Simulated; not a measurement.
# AlGaN2 (P3m1): reference runs

How does AlGaN2 come out in PBE? The cell is run as given and disturbed, and energy against volume gives the equilibrium volume and stiffness.

All numbers are computed with an electronic-structure code; they aren't measurements. Logs are shortened: lines on timing, memory, paths and dates and some standing lists are left out, and cuts for length are marked.

**1. Starting point**

It takes space group P3m1 (No. 156, trigonal). Conventional cell: a = 3.145 Å, b = 3.145 Å, c = 5.097 Å, α = 90.00°, β = 90.00°, γ = 120.00°. Ga (site symmetry 3m) is surrounded by 4 N at 1.93 to 1.96 Å. Al (site symmetry 3m) has 4 N at 1.89 to 1.90 Å as nearest neighbours. N (site symmetry 3m) has 1 Al at 1.89 Å and 3 Ga at 1.93 Å as nearest neighbours. Around N (site symmetry 3m) lie 3 Al at 1.90 Å and 1 Ga at 1.96 Å.

The cell comes from a database or a generator and needn't be the stable form of this composition.

**2. Single point, PBE**

input.yaml reads:

```yaml
crystal:
  lattice:
    - [3.1452826441, 0.0, 0.0]
    - [-1.572641322, 2.7238946718, 0.0]
    - [0.0, 0.0, 5.09689373]
  atoms:
    - { symbol: Ga, position: [0.6666666667, 0.3333333333, 0.49717421] }
    - { symbol: Al, position: [0.0, 0.0, 0.99926377] }
    - { symbol: "N", position: [0.0, 0.0, 0.62815839] }
    - { symbol: "N", position: [0.6666666667, 0.3333333333, 0.11180364] }
hamiltonian:
  xc: pbe
  pseudopotentials: { kind: paw }
kpoints:
  mp_grid: { grid: [10, 10, 5] }
scf:
  occupations: { method: fermi_dirac, width: 0.05 }
output:
  forces: true
  stress: true
  eigenvalues: true
```

Potentials or basis: built-in PAW.

Command:

```sh
$ dft run input.yaml --threads 2 --pin off --max-ram 5120MiB --backend cpu --events-out ev --progress --plain --runs-dir out
```

Output:

```text
Warning: RAYON_NUM_THREADS=2 ignored (pool sized by the plan → 2); use --threads N
Engine: dft, x86_64-unknown-linux-gnu
Pseudopotentials: kind: paw
Pseudopotential: Ga, paw, valence charge 13, recommended cutoff 420 eV (normal), Ga.paw
Pseudopotential: Al, paw, valence charge 3, recommended cutoff 420 eV (normal), Al.paw
Pseudopotential: N, paw, valence charge 5, recommended cutoff 420 eV (normal), N.paw
Functional definition: PBE
  parameter kappa = 0.804
  parameter beta = 0.06672455060314922
  exchange = pbe_x(kappa = kappa, mu = beta*pi^2/3)
  correlation = pbe_c(beta = beta)
Crystal: 4 atoms, lattice volume = 43.667 Å³
Basis set: ecut = 420 eV, 845 PW (Γ), exchange–correlation on 48×48×72 points (8 copies of the dense FFT grid, shifted against one another)
Bands: 17, of which v1, the nominal top of the filled ones, is band 13 counted from 1 (12 counted from 0)
Symmetry: 6 space group operations
Space group: P3m1 (ITA 156), of the structure as read, at distance tolerance 3.5e-5 Å
k-points: 58 of 500 (time reversal used)
Non-local potential: Ga, projectors of the file, l = 0: 2, l = 1: 2, l = 2: 3, l = 3: 1
Non-local potential: Al, projectors of the file, l = 0: 2, l = 1: 2, l = 2: 1
Non-local potential: N, projectors of the file, l = 0: 2, l = 1: 2, l = 2: 1
PAW form: soft (Blöchl's): semilocal exchange-correlation on the pseudo side does not see the compensation charge
PAW one-centre angular grid: Ga, 590 points (default); XC on 64 Gauss nodes
PAW one-centre angular grid: Al, 110 points (default); XC on 64 Gauss nodes
PAW one-centre angular grid: N, 110 points (default); XC on 64 Gauss nodes
Initial density: superposition of atomic densities (neutral atoms: chi_scale 0, normalization atom), corrected by the library's trained network
Initial wavefunctions: pseudopotential atomic-orbital guess
Functional: x = pbe(κ = 0.804, μ = 0.2195149727645171), c = pbe(β = 0.06672455060314922)
SCF iter   1: F=—  HF=-5092.118302 eV  |F-HF|=—  |Δ(HF+E_count)|=         —  Δρ=1.83e-3  dr2=3.34e-3  ethr=1.77e-3  ⟨swp⟩=5.2  Hψ=4888  notcnv=0
preconditioner: auto → none  [insulator: Δε(μ)=2.890 eV  Ē_g=15.656 eV  σ=0.050 eV  W_gap=1.00  n_scr=10 (ndim 8)  ℏωp=28.7 eV  f_vac=0.000  D(μ)=0.00/eV (n_scr^D=0)  ε∞_Penn≈4.3]
SCF iter   2: F=—  HF=-5092.117902 eV  |F-HF|=—  |Δ(HF+E_count)|=   4.00e-4  Δρ=7.99e-4  dr2=4.55e-4  ethr=1.29e-5  ⟨swp⟩=2.5  Hψ=2070  notcnv=0
SCF iter   3: F=—  HF=-5092.117876 eV  |F-HF|=—  |Δ(HF+E_count)|=   2.62e-5  Δρ=2.75e-4  dr2=5.92e-5  ethr=1.75e-6  ⟨swp⟩=2.0  Hψ=1587  notcnv=0
SCF iter   4: F=—  HF=-5092.117714 eV  |F-HF|=—  |Δ(HF+E_count)|=   1.61e-4  Δρ=1.18e-4  dr2=2.06e-6  ethr=2.28e-7  ⟨swp⟩=2.0  Hψ=1649  notcnv=0
iter 5 did not close the SCF: its close was put off for the readings that it lacked (scf_convergence_deferred on its scf_iter line)
SCF iter   5: F=-5092.117717 eV  HF=-5092.117717 eV  |F-HF|=6.97e-8  |Δ(HF+E_count)|=   2.11e-6  Δρ=2.15e-5  dr2=9.84e-8  ethr=7.92e-9  ⟨swp⟩=2.7  Hψ=1831  notcnv=0
SCF iter   6: F=-5092.117717 eV  HF=-5092.117717 eV  |F-HF|=7.28e-9  |Δ(HF+E_count)|=   1.06e-7  Δρ=4.83e-6  dr2=8.83e-9  ethr=3.79e-10  ⟨swp⟩=2.1  Hψ=3614  notcnv=0
SCF 1 converged in 6 iterations: F = -5092.117717 eV  dr2 = 8.83e-9
SCF converged after 6 iterations
Free energy (F): -5092.117717 eV
Harris-Foulkes:  -5092.117717 eV  (|F-HF|=7.28e-9)
Internal energy: -5092.117717 eV  (E = F + TS)
E sigma→0 (E₀):  -5092.117717 eV
Fermi energy:    10.029241 eV
--- Per-component energies (eV) ---
  E_band       = 2.478818
  E_kinetic    = 406.815846
  E_local      = -2558.141046  (includes V_loc(G=0)·N_el)
  E_nonlocal   = 529.884865
  E_hartree    = 1163.416506
  E_xc         = -230.749794
  E_vxc        = -242.268704  (∫ρ·V_xc dr)
  E_paw        = -2715.527658  (= ΣΔE_a)
  E_vpaw       = -460.647081  (= ΣTr[D̂ρ^β])
  E_aug_tail   = 0.000148  (compensation charges beyond the density's cutoff)
  E_ewald      = -1687.816583
  E_smearing   = -0.000000  (= −TS)
  E_closure    = -0.000000  (closes the sum)
  Σ components = -5092.117717   (vs F -5092.117717, Δ=0.00e0)
--- Forces (eV/Å), atoms counted from 1 ---
  atom   1  Ga     0.00000000    -0.00000000    -0.00548547
  atom   2  Al     0.00000000     0.00000000     0.02678129
  atom   3  N     -0.00000000     0.00000000     0.00052070
  atom   4  N      0.00000000     0.00000000    -0.02184402
  max |Σ_I F_I| component: 2.75e-5 eV/Å
--- Stress (GPa, compression-positive) ---
        5.014592       0.000000       0.000000
        0.000000       5.014592      -0.000000
        0.000000      -0.000000       5.106380
  P = ⅓ Tr σ = 5.0452 GPa (50.452 kbar)
--- Band table (eV; the first three rows and the last of 58) ---
  k-point 0: bands = ["-7.1155", "-5.8414", "-4.6397", "-4.6397", "-4.3690", "-4.3690", "-3.5932", "1.9548", "7.4357", "7.4357", "8.4226", "8.5509", "8.5509", "11.4270", "14.1044", "18.2524", "19.1146"]
  k-point 1: bands = ["-6.9930", "-5.9003", "-4.6398", "-4.6398", "-4.3695", "-4.3695", "-3.8567", "2.5429", "7.4932", "7.4932", "7.5310", "8.4890", "8.4890", "12.1656", "14.1870", "18.0086", "19.0832"]
  k-point 2: bands = ["-6.7061", "-6.0831", "-4.6399", "-4.6399", "-4.3702", "-4.3702", "-4.2377", "3.8753", "5.9501", "7.6056", "7.6056", "8.3688", "8.3688", "13.2431", "14.2388", "17.5993", "18.3881"]
  k-point 57: bands = ["-6.0182", "-5.1721", "-4.5416", "-4.4517", "-4.3887", "-3.7683", "-2.7667", "2.5273", "3.5338", "4.3630", "5.0502", "7.0327", "7.3502", "14.8427", "15.3713", "16.0518", "16.6613"]
```

Wall time 2.8 s (2 threads of Intel Xeon at 2.70GHz, shared host); peak memory 0.38 GiB.

Results:

| Item | Value |
| --- | --- |
| Free energy | -5092.1177 eV |
| Pressure | 5.0 GPa |
| Largest force | 0.027 eV/Å |
| Band gap on the k mesh | 2.88 eV, direct |

Forces on the atoms (eV/Å):
```
Ga   0.000  0.000 -0.005
Al   0.000  0.000  0.027
N    0.000  0.000  0.001
N    0.000  0.000 -0.022
```

Caveat: odd divisions of the mesh miss points on the zone boundary, where band edges often lie, so the gap on the mesh can be too wide; the pressure holds a Pulay correction of +0.5 GPa for the finite cutoff.

**3. Single point, PBE (atoms moved at random, drawn with an rms of 0.05 Å)**

input.yaml reads:

```yaml
crystal:
  lattice:
    - [3.1452826441, 0.0, 0.0]
    - [-1.572641322, 2.7238946718, 0.0]
    - [0.0, 0.0, 5.09689373]
  atoms:
    - { symbol: Ga, position: [0.663999, 0.333292, 0.50888] }
    - { symbol: Al, position: [-0.012867, -0.007437, 1.002607] }
    - { symbol: "N", position: [-0.009793, -0.006591, 0.618362] }
    - { symbol: "N", position: [0.679321, 0.357061, 0.117008] }
hamiltonian:
  xc: pbe
  pseudopotentials: { kind: paw }
kpoints:
  mp_grid: { grid: [10, 10, 5] }
scf:
  occupations: { method: fermi_dirac, width: 0.05 }
output:
  forces: true
  stress: true
  eigenvalues: true
  write_density: true
  write_potential: true
  elf: true
  volumetric_format: npy
```

Potentials or basis: built-in PAW.

Command:

```sh
$ dft run input.yaml --threads 2 --pin off --max-ram 5120MiB --backend cpu --events-out ev --progress --plain --runs-dir out
```

Output:

```text
Warning: RAYON_NUM_THREADS=2 ignored (pool sized by the plan → 2); use --threads N
[... 10 set-up lines as earlier in the session ...]
Crystal: 4 atoms, lattice volume = 43.667 Å³
Basis set: ecut = 420 eV, 845 PW (Γ), exchange–correlation on 48×48×72 points (8 copies of the dense FFT grid, shifted against one another)
Bands: 17, of which v1, the nominal top of the filled ones, is band 13 counted from 1 (12 counted from 0)
Symmetry: 1 space group operations
Space group: P1 (ITA 1), of the structure as read, at distance tolerance 3.5e-5 Å
k-points: 252 of 500 (time reversal used)
[... 10 set-up lines as earlier in the session ...]
SCF iter   1: F=—  HF=-5091.977728 eV  |F-HF|=—  |Δ(HF+E_count)|=         —  Δρ=1.78e-3  dr2=3.24e-3  ethr=1.77e-3  ⟨swp⟩=5.1  Hψ=21067  notcnv=0
preconditioner: auto → none  [insulator: Δε(μ)=2.795 eV  Ē_g=15.712 eV  σ=0.050 eV  W_gap=1.00  n_scr=10 (ndim 8)  ℏωp=28.7 eV  f_vac=0.000  D(μ)=0.00/eV (n_scr^D=0)  ε∞_Penn≈4.3]
SCF iter   2: F=—  HF=-5091.977314 eV  |F-HF|=—  |Δ(HF+E_count)|=   4.13e-4  Δρ=7.52e-4  dr2=4.02e-4  ethr=1.24e-5  ⟨swp⟩=2.4  Hψ=8491  notcnv=0
SCF iter   3: F=—  HF=-5091.977298 eV  |F-HF|=—  |Δ(HF+E_count)|=   1.65e-5  Δρ=2.29e-4  dr2=1.13e-5  ethr=1.55e-6  ⟨swp⟩=2.0  Hψ=7071  notcnv=0
SCF iter   4: F=—  HF=-5091.977176 eV  |F-HF|=—  |Δ(HF+E_count)|=   1.22e-4  Δρ=1.09e-4  dr2=1.98e-6  ethr=4.33e-8  ⟨swp⟩=2.0  Hψ=7560  notcnv=0
SCF iter   5: F=—  HF=-5091.977177 eV  |F-HF|=—  |Δ(HF+E_count)|=   1.08e-6  Δρ=2.91e-5  dr2=1.85e-7  ethr=7.61e-9  ⟨swp⟩=2.0  Hψ=7046  notcnv=0
SCF iter   6: F=-5091.977177 eV  HF=-5091.977177 eV  |F-HF|=4.57e-9  |Δ(HF+E_count)|=   1.86e-7  Δρ=5.69e-6  dr2=1.96e-8  ethr=3.85e-10  ⟨swp⟩=9.1  Hψ=29347  notcnv=0
SCF 1 converged in 6 iterations: F = -5091.977177 eV  dr2 = 1.96e-8
SCF converged after 6 iterations
Free energy (F): -5091.977177 eV
Harris-Foulkes:  -5091.977177 eV  (|F-HF|=4.57e-9)
Internal energy: -5091.977177 eV  (E = F + TS)
E sigma→0 (E₀):  -5091.977177 eV
Fermi energy:    10.035012 eV
--- Per-component energies (eV) ---
  E_band       = 2.381249
  E_kinetic    = 407.004047
  E_local      = -2584.710601  (includes V_loc(G=0)·N_el)
  E_nonlocal   = 529.939395
  E_hartree    = 1176.490072
  E_xc         = -230.829276
  E_vxc        = -242.380234  (∫ρ·V_xc dr)
  E_paw        = -2715.431757  (= ΣΔE_a)
  E_vpaw       = -460.453475  (= ΣTr[D̂ρ^β])
  E_aug_tail   = 0.000123  (compensation charges beyond the density's cutoff)
  E_ewald      = -1674.439180
  E_smearing   = -0.000000  (= −TS)
  E_closure    = -0.000000  (closes the sum)
  Σ components = -5091.977177   (vs F -5091.977177, Δ=0.00e0)
--- Forces (eV/Å), atoms counted from 1 ---
  atom   1  Ga    -0.17729533    -0.23139297    -1.08174888
  atom   2  Al     0.30377059     1.26869924    -0.09970250
  atom   3  N      0.17714986     0.34385201     1.45340953
  atom   4  N     -0.30362621    -1.38115971    -0.27191441
  max |Σ_I F_I| component: 4.37e-5 eV/Å
--- Stress (GPa, compression-positive) ---
        4.436703      -1.420223       0.010411
       -1.420193      12.470336      -1.368233
        0.010412      -1.368270       1.580026
  P = ⅓ Tr σ = 6.1624 GPa (61.624 kbar)
--- Band table (eV; the first three rows and the last of 252) ---
  k-point 0: bands = ["-7.2281", "-5.8448", "-4.7039", "-4.6889", "-4.3802", "-4.3750", "-3.5335", "2.0864", "7.3589", "7.6995", "8.3789", "8.4819", "8.6011", "11.4188", "14.0669", "18.3607", "19.0523"]
  k-point 1: bands = ["-7.1297", "-5.8747", "-4.7039", "-4.6889", "-4.3806", "-4.3754", "-3.7988", "2.6744", "7.4182", "7.6710", "7.7699", "8.3116", "8.4238", "12.1647", "14.1811", "18.0897", "19.0622"]
  k-point 2: bands = ["-6.9318", "-5.9542", "-4.7040", "-4.6889", "-4.3813", "-4.3759", "-4.1909", "4.0188", "6.0562", "7.5704", "7.9093", "8.1579", "8.2795", "13.1815", "14.3424", "17.6395", "18.2255"]
  k-point 251: bands = ["-6.2629", "-5.0831", "-4.5602", "-4.5158", "-4.3242", "-3.8659", "-3.0412", "1.8161", "3.0876", "6.3647", "6.4664", "7.0514", "7.3387", "13.0293", "13.9449", "16.4213", "17.4368"]
```

It took 12 s on 2 threads of Intel Xeon at 2.70GHz, shared host; peak memory 0.52 GiB.

Results:

```
Free energy            : -5091.9772 eV
Pressure               : 6.2 GPa
Largest force          : 1.504 eV/Å
Band gap on the k mesh : 2.82 eV, direct
```

Forces on the atoms (eV/Å):
```
Ga  -0.177 -0.231 -1.082
Al   0.304  1.269 -0.100
N    0.177  0.344  1.453
N   -0.304 -1.381 -0.272
```

Stress tensor (GPa, compression positive):
```
 4.44 -1.42  0.01
-1.42 12.47 -1.37
 0.01 -1.37  1.58
```

Caveat: odd divisions of the mesh miss points on the zone boundary, where band edges often lie, so the gap on the mesh can be too wide; the pressure holds a Pulay correction of +0.5 GPa for the finite cutoff.

(Continued in part 2 of 2.)
